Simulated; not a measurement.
Runs of the program on CuI (Marshite). The structure is cubic, space group F-43m (No. 216). Conventional cell: a = 6.063 Å, b = 6.063 Å, c = 6.063 Å, α = 90.00°, β = 90.00°, γ = 90.00°. Around I (site symmetry -43m) lie 4 Cu at 2.63 Å. Around Cu (site symmetry -43m) lie 4 I at 2.63 Å.

| task | level | potentials or basis | k mesh | cutoff (eV) | basis error allowed | gap on the mesh (eV) | pressure (GPa) |
| --- | --- | --- | --- | --- | --- | --- | --- |
| single point | PBE0 | all-electron PAW datasets made for the crystal | 6 × 6 × 6 | 290 | - | (b) | 0.5 |
| single point | HSE06 | all-electron PAW datasets made for the crystal | 6 × 6 × 6 | 290 | - | (c) | (a) |
| band structure | r2SCAN | all-electron LAPW, scalar-relativistic | 8 × 8 × 8 | 283 | 0.001 eV/atom | 1.61 | -0.9 |
| single point | PBE | all-electron PAW datasets made for the crystal | 6 × 6 × 6 | 220 | - | 1.12 | 0.3 |

Alike in all rows: no spin polarisation; cell as given; smearing fermi-dirac 0.05 eV.

Estimate the missing entries.

(a) 0.6; (b) 3.29; (c) 2.63.

Caveats: spin-orbit coupling is left out, which moves the levels of the heavy elements.

A k mesh can miss the band edges, and the runs leave out spin-orbit coupling on I.

The runs don't all hold the same shells in valence.

Wall times with 2 atoms in the input: PBE single point, 14 s; r2SCAN band structure, 39 s; PBE0 single point, 11 min; HSE06 single point, 12 min. They ran on one thread of AMD EPYC 7R43 (Zen 3). This isn't a like-for-like benchmark. The hosts were shared, so the times are rough. The program was a development build.
